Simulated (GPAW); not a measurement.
AlN: relaxation of cell and atoms with SCAN+D3(BJ)

The system is AlN.

```
Al N
1.0
     3.11300    0.00000    0.00000
    -1.55650    2.69594    0.00000
     0.00000    0.00000    4.98100
Al N
2 2
Direct
  0.66667 0.33333 0.50000
  0.33333 0.66667 0.00000
  0.66667 0.33333 0.88000
  0.33333 0.66667 0.38000
```

```
Program             : GPAW 26.7.0
Task                : relaxation of cell and atoms
Functional          : SCAN
Dispersion          : D3(BJ)
Potentials or basis : GPAW PAW data sets (gpaw-data 1.2.1)
Cutoff              : 800 eV
Basis               : pw
k mesh              : 7 × 7 × 4
Occupations         : fermi-dirac, width 0.05 eV
Spin                : no spin polarisation
Target pressure     : -2 GPa
Maxiter             : 150
Optimizer           : LBFGS
Fmax                : 0.02 eV/Å
Max steps           : 60
Target pressure     : -2 GPa
```

```json
{
 "Relaxed volume": "10.41 Å³/atom",
 "Relaxed cell": "a = 3.108 Å, b = 3.108 Å, c = 4.977 Å, α = 90.00°, β = 90.00°, γ = 120.00°",
 "Space group after relaxing (to 0.05 Å)": "P6_3mc (No. 186)",
 "Energy change on relaxing (the enthalpy is what falls)": "-1.7 meV/atom",
 "Ionic steps": "10",
 "Pressure after relaxing": "-1.9 GPa",
 "Largest force after relaxing": "0.009 eV/Å",
 "Band gap on the k mesh": "4.92 eV, direct",
 "Dispersion energy per atom": "-0.088 eV"
}
```

Forces in eV/Å, atoms in the order of the input:
```
Al   0.000  0.000 -0.009
Al   0.000  0.000 -0.009
N    0.000  0.000  0.008
N    0.000  0.000  0.006
```

Stress tensor (GPa, compression positive):
```
-2.02  0.00  0.00
 0.00 -2.02  0.00
 0.00  0.00 -1.72
```

Step by step:
```
step  energy change (eV)  largest force (eV/Å)  pressure (GPa)  volume (Å³)
   1              0.0000                0.1944           -2.68        41.80
   2             -0.0015                0.1425           -2.61        41.78
   3             -0.0032                0.0802           -2.37        41.73
   4             -0.0037                0.0886           -2.28        41.71
   5             -0.0065                0.1515           -0.68        41.39
   6             -0.0070                0.0593           -1.50        41.55
   7             -0.0072                0.0346           -1.44        41.54
   8             -0.0074                0.0181           -1.48        41.55
   9             -0.0073                0.0183           -1.62        41.58
  10             -0.0069                0.0094           -1.92        41.64
```

Final structure:
```
CELL_PARAMETERS angstrom
3.10815 0.00000 0.00000
-1.55408 2.69174 0.00000
0.00000 0.00000 4.97661
ATOMIC_POSITIONS crystal
Al 0.66667 0.33333 0.50368
Al 0.33333 0.66667 0.00364
N 0.66667 0.33333 0.88538
N 0.33333 0.66667 0.38538
```

Levels at points of the mesh, in eV from the valence-band top:
```tsv
k point	band 5	band 6	band 7	band 8	band 9	band 10	band 11	band 12
(0.00, 0.00, 0.00)	-0.91	-0.23	-0.23	0.00	4.92	7.52	11.61	12.03
(0.00, 0.00, 0.50)	-0.58	-0.58	-0.58	-0.58	7.25	7.25	11.30	11.30
```

Run time: 16 min on 1 thread of Arm Neoverse V1, with other jobs on the host, peak memory 0.58 GiB.

Caveat: the real-space grid changes only in steps as the cell moves; the PAW data sets were made with another functional, which shifts forces and pressure a little. SCAN opens gaps a little over a GGA but as a rule still falls short of measured ones.
